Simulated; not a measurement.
# MoP, one cell by several methods

```
Mo P
1.0
     3.22300   -0.01612   -0.01612
    -1.62546    2.79926   -0.00590
    -0.01596   -0.01596    3.19100
Mo P
1 1
Direct
  0.00000 0.00000 0.00000
  0.33333 0.66667 0.50000
```

Atoms are numbered in the order listed.

The conventional cell has a = 3.191 Å, b = 3.209 Å, c = 3.223 Å, α = 60.43°, β = 89.43°, γ = 89.22°. Mo (atom 1) has 6 P at 2.43 to 2.46 Å as nearest neighbours. Around P (atom 2) lie 6 Mo at 2.43 to 2.46 Å.

The cell comes from COD entry 1539074, which wasn't checked; take it as a given geometry. The listed cell was then made from it by scaling, straining or moving an atom.

Spin polarisation is left out, and whether a magnetic state lies lower isn't shown here.

Levels of theory: DFT, PBEsol, PAW with the program's default frozen-core files, scalar-relativistic; DFT, PBEsol, all-electron PAW with datasets made for the crystal, scalar-relativistic.

For PAW: a Γ-centred 15×15×13 k mesh, Fermi–Dirac smearing of 0.08 eV, cutoff 420 eV, no spin polarisation; the PAW files were made with PBE, and the program remakes their frozen cores for this functional. The crystal-made all-electron datasets (AE datasets) take a cutoff of 300 eV at this cell. The runs share mesh, smearing and spin set-up. Plane-wave (PAW) pressures include the program's estimate of the Pulay term.

Stress and pressure are positive in compression.

The change that made this cell: equal xy, yz and zx engineering shear strains of -1 %.

Spin–orbit coupling is left out, which moves gradients at and beside heavy atoms by some per cent and at worst by a factor of two.

In a metal, gradients converge slowly with the k mesh: the values move by tens of per cent from one mesh to another, at times in sign, so only the comparison on one mesh counts.

```
                             quantity     PAW  AE datasets
                       pressure (GPa)   -3.56        -3.53
                      stress xx (GPa)   -3.17        -3.15
                      stress zz (GPa)   -4.34        -4.30
                      stress yz (GPa)    1.76         1.76
                      stress xz (GPa)    1.76         1.76
                      stress xy (GPa)    1.35         1.35
               force on Mo1, x (eV/Å)   0.079        0.079
                force on P2, x (eV/Å)  -0.079       -0.079
field gradient Vzz at Mo1 (10²¹ V/m²)   -1.11        -1.12
 field gradient Vzz at P2 (10²¹ V/m²)   -0.82        -0.83
```

Run times: of two timed runs behind this (inputs of 2 atoms), the shorter took 31 s of wall time and the longer 75 s, on one thread of Intel Xeon 6975P-C (Granite Rapids). Launch command: `dft run input.yaml --threads 1 --pin off --max-ram 3072MiB --backend cpu --events-out ev --progress --plain --runs-dir out`. The hosts were shared, so the times are rough. The program was a development build.
